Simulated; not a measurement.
## ScCu3: what symmetry allows forces and stress to be

```xyz
4
Lattice="0.0000 3.0335 3.0335 3.0335 0.0000 3.0335 3.0335 3.0335 0.0000" Properties=species:S:1:pos:R:3 pbc="T T T"
Sc    0.0000    0.0000    0.0000
Cu    3.0785    3.0335    3.0335
Cu    1.5167    1.5167    1.5167
Cu    4.5502    4.5502    4.5502
```

These are results of DFT PBE, scalar-relativistic, plane waves, PAW, not measurements.

Settings: cutoff 420 eV, Γ-centred mesh 10×10×10 on the computed 4-atom cell, Gaussian smearing of 0.10 eV; no spin polarisation.

This distorted cell has space group I4mm, with 8 operations.

**Question.** Without a calculation: in which directions can each atom feel a force?

**Answer.** A force must be left unchanged by every operation that keeps its atom in place, so it lies in the space that those operations leave fixed. Atoms that the group maps onto each other feel forces of one size.
```
atom site symmetry operations at the site equivalent to atom allowed force (Cartesian)
 Sc1            4mm                       8                   1   along (1.00, 0.00, 0.00)
 Cu2            4mm                       8                   2   along (1.00, 0.00, 0.00)
 Cu3           2mm.                       4                   3   along (1.00, 0.00, 0.00)
 Cu4           2mm.                       4                   3   along (1.00, 0.00, 0.00)
```

That leaves 3 independent force components of 12, tied by 1 condition that the forces sum to zero, so 2 remain. A relaxation in this cell that keeps the symmetry moves the atoms in these directions alone.

**Question.** And the stress tensor?

**Answer.** It must be invariant under the point group, which leaves 2 independent components: yz, xz, xy vanish; yy = zz.

**Question.** Do the computed values obey this?

**Answer.** Yes. Forces (eV/Å):
```
Sc1  0.048  0.000  0.000
Cu2 -0.190  0.000  0.000
Cu3  0.071  0.000  0.000
Cu4  0.071  0.000  0.000
```

Stress (GPa, compression positive, xx yy zz yz xz xy): 3.66 3.68 3.68 0.00 0.00 0.00. The program imposes the same operations on density, forces and stress, so this confirms the analysis and is no independent test of the calculation.

Timing: the PBE single point behind this (4 atoms in its input) took 23 s on one thread (processor not recorded). Launch command: `dft run input.yaml --threads 1 --pin off --max-ram 1331MiB --backend cpu --events-out ev --progress --plain --runs-dir out`. The program was a development build.
